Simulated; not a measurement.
**AlGa₃N₄ (P-43m), a film clamped to a substrate**

Level of theory: DFT PBEsol, scalar-relativistic, plane waves, PAW. Cutoff 420 eV, Γ-centred 6×6×6 k-points, Gaussian smearing of 0.05 eV. No spin polarisation. Energies are free energies at this smearing, counted from the undisturbed cell; pressure is positive in compression.

The starting cell (relaxed at this level; it needn't be the usual structure):

```xyz
8
Lattice="4.4676 0.0000 0.0000 0.0000 4.4676 0.0000 0.0000 0.0000 4.4676" Properties=species:S:1:pos:R:3 pbc="T T T"
Al    0.0000    0.0000    0.0000
Ga    2.2338    2.2338    0.0000
Ga    2.2338    0.0000    2.2338
Ga    0.0000    2.2338    2.2338
N     3.3732    3.3732    1.0944
N     3.3732    1.0944    3.3732
N     1.0944    3.3732    3.3732
N     1.0944    1.0944    1.0944
```

The cell (8 atoms, V0 = 89.17 Å³) is strained by p along both x and y and by q along z, fractional coordinates fixed. τp = (1/V0) ∂E/∂p = (σxx + σyy)(1 + p)(1 + q) and τq = (1/V0) ∂E/∂q = σzz(1 + p)², with tension positive.

| p | q | ΔE (meV/atom) | τp (GPa) | τq (GPa) |
| --- | --- | --- | --- | --- |
| 0.000 | 0.000 | 0.00 | 0.02 | 0.01 |
| -0.025 | 0.000 | 19.50 | -23.03 | -8.15 |
| 0.025 | 0.000 | 17.57 | 19.60 | 6.89 |
| 0.000 | -0.025 | 6.06 | -7.97 | -6.98 |
| 0.000 | 0.025 | 5.96 | 7.03 | 6.76 |

Task: Get the second derivatives of the energy density.

Result: Central differences give A = ∂τp/∂p = 853 GPa (C11 + C22 + 2 C12), C = ∂τq/∂q = 275 GPa (C33) and the cross term B = ∂τq/∂p = 301 GPa (C13 + C23); ∂τp/∂q = 300 GPa must equal B, and any difference shows higher-order terms. The ions are clamped. In a cubic crystal C11 = C = 275, C12 = B/2 = 150 GPa and A should be 2(C11 + C12) = 850 GPa; the bulk modulus is (C11 + 2 C12)/3 = 192 GPa.

Task: A film of this crystal grows with z along the normal on a substrate that imposes p. How does its thickness respond, and what does the misfit cost?

Result: Count p and q from the stress-free cell. A free surface needs τq = 0, so q = −(B/C) p = -1.09 p. The energy density left is (A − B²/C) p²/2 = M p², with the biaxial modulus M = 262 GPa; a misfit of 1 % costs 1.82 meV/atom, against 2.97 meV/atom if the thickness were held.

Forces appear on the atoms along this scan, and letting them relax would lower the energy and soften the response.

Letting the film's thickness adjust lowers the cost of a 1 % misfit from 2.97 to 1.82 meV/atom. The thickness changes by slightly more than the in-plane strain and with opposite sign, yet the volume isn't conserved. This reflects the tetrahedral, polar-covalent network: tilting the bonds costs less than changing their lengths, so out-of-plane relaxation trades some stretching for bending but can't remove the misfit energy. Compression costs more than equal tension in both scans, as expected when short-range repulsion steepens faster than bonding weakens.

In a binary zinc-blende crystal, strains along the cube axes exert no internal force on the atoms by symmetry. Here such forces arise only because each N has both Al and Ga neighbours. Since these cations are isovalent and form bonds of similar length, internal relaxation should probably change the biaxial modulus only slightly; shear along the cube axes would be a different matter. The elastic cost alone doesn't give a critical thickness, which also depends on the energy of misfit dislocations.

Time and hardware: 25 of the runs behind this (PBEsol single point; inputs of 8 atoms) took 2.7 to 8.2 s of wall time each (median 5 s), on 2 threads of AMD EPYC 7R43 (Zen 3) or Arm Neoverse N1. Launch command: `dft run input.yaml --threads 2 --pin off --max-ram 5120MiB --backend cpu --events-out ev --progress --plain --runs-dir out`. The hosts were shared, and the program was a development build.
